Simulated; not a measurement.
All-electron card of CrSe

```
CELL_PARAMETERS angstrom
3.68400 0.00000 0.00000
-1.84200 3.19044 0.00000
0.00000 0.00000 6.01900
ATOMIC_POSITIONS crystal
Cr 0.00000 0.00000 0.00000
Cr 0.00000 0.00000 0.50000
Se 0.33333 0.66667 0.25000
Se 0.66667 0.33333 0.75000
```

Atoms are numbered in the order listed.

The cell is COD entry 9008890, as deposited and not checked against the literature; nothing was relaxed.

Runs of this kind can end on a higher state of the open shell or of the magnetic order, so this needn't be the ground state of the method.

Methods: DFT, PBE, all-electron LAPW, scalar-relativistic; DFT, PBE, PAW with the program's default frozen-core files, scalar-relativistic; DFT, PBE, all-electron PAW with datasets made for the crystal, scalar-relativistic.

For LAPW: a Γ-centred 11×11×6 k mesh, Fermi–Dirac smearing of 0.05 eV, basis error target 1 meV/atom, spin-polarised from start moments Cr1 3, Cr2 3 μB. PAW takes a cutoff of 420 eV at this cell. The crystal-made all-electron datasets (AE datasets) take a cutoff of 340 eV at this cell. The runs share mesh, smearing and spin set-up. Values come from LAPW unless marked.

| Item | Value |
| --- | --- |
| Pressure at this cell | 3.01 GPa |
| Band gap | none: bands cross the Fermi level, a metal |
| Stress xx, yy, zz (compression positive) | 3.32, 3.32, 2.39 GPa |
| Moment of the cell | 7.10 μB |
| Moments in the spheres | Cr1 3.38, Se3 -0.05 μB |
| Density of states at the Fermi level (0.2 eV bin) | 3.36 states/eV per cell |
| Löwdin charges (with 0.23 e of the cell spilling out of the atomic basis, so their sizes and signs hang on that basis) | Cr1 0.50, Se3 -0.39 e |
| Bader charges (from the PAW run) | Cr1 +0.97, Se3 -0.97 e |
| Contact hyperfine fields (crystal-made datasets) | Cr1 -8.5, Se3 31.9 T, core polarisation included, positive along the moment of the spin-up electrons |
| Volume per atom | 17.69 Å³ |

Time and hardware: 3 timed runs behind this (inputs of 4 atoms) took 56 s to 2.4 min of wall time each, on one thread (processor not recorded). The program was a development build.
